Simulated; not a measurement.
Crystal: Ga.

```
Ga
1.0
    -1.38440    1.38440    2.31122
     1.38440   -1.38440    2.31122
     1.38440    1.38440   -2.31122
Ga
1
Cartesian
  0.0000 0.0000 0.0000
```

This isn't the form of Ga at room conditions, which is orthorhombic.

Base run:

| Quantity | Value |
| --- | --- |
| Program | unnamed code |
| Functional | PBEsol |
| Potentials or basis | all-electron LAPW, scalar-relativistic |
| Cutoff | 238 eV |
| Density cutoff | 951 eV |
| Basis error allowed | 0.001 eV/atom |
| k mesh | 13 × 13 × 13 |
| Occupations | gaussian, width 0.05 eV |
| Spin | no spin polarisation |

Its results: pressure -0.3 GPa.

Question: The run is repeated on the same cell with these changes: functional from PBEsol to r2SCAN; occupations from gaussian, width 0.05 eV to fermi-dirac, width 0.05 eV. What comes out?

Answer: Pressure 0.2 GPa.

Not every run made on this cell is shown here.

Wall time of the runs: PBEsol single point, 13 s on one thread of Arm Neoverse V1; r2SCAN band structure, 18 s on one thread of AMD EPYC 7R43 (Zen 3). The times give a sense of scale, and aren't a controlled comparison. The hosts were shared, and the program was a development build.
